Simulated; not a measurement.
CdCl2:

```
Cd Cl
1.0
     1.92500    1.11140    5.82000
    -1.92500    1.11140    5.82000
     0.00000   -2.22280    5.82000
Cd Cl
1 2
Direct
  0.00000 0.00000 0.00000
  0.75000 0.75000 0.75000
  0.25000 0.25000 0.25000
```

Base run:

| Quantity | Value |
| --- | --- |
| Program | unnamed code |
| Functional | LDA |
| Potentials or basis | all-electron LAPW, scalar-relativistic |
| Cutoff | 213 eV (chosen from the basis error) |
| Basis error allowed | 0.002 eV/atom |
| k mesh | 8 × 8 × 8 |
| Occupations | fermi-dirac, width 0.05 eV |
| Spin | no spin polarisation |

Its results: band gap on the k mesh 3.08 eV, indirect (least direct gap 3.29 eV); pressure -3.6 GPa; largest force 0.460 eV/Å.

Task: The run is repeated on the same cell with these changes: functional from LDA to PBEsol. What comes out?

Result: Band gap on the k mesh 3.27 eV, indirect (least direct gap 3.49 eV); pressure -1.3 GPa; largest force 0.317 eV/Å.

PBEsol binds less tightly than LDA, so the same cell stands under more pressure.

Caveats: the cell's inner coordinates are idealised or old, which leaves forces on the atoms.

A k mesh can miss the band edges.

Wall time of the runs with 3 atoms in the input: PBEsol band structure, 16 s; LDA band structure, 17 s. They ran on 2 threads of AMD EPYC 7R43 (Zen 3). Each time covers all that its run computed. The hosts were shared, so the times are rough. The program was a development build.
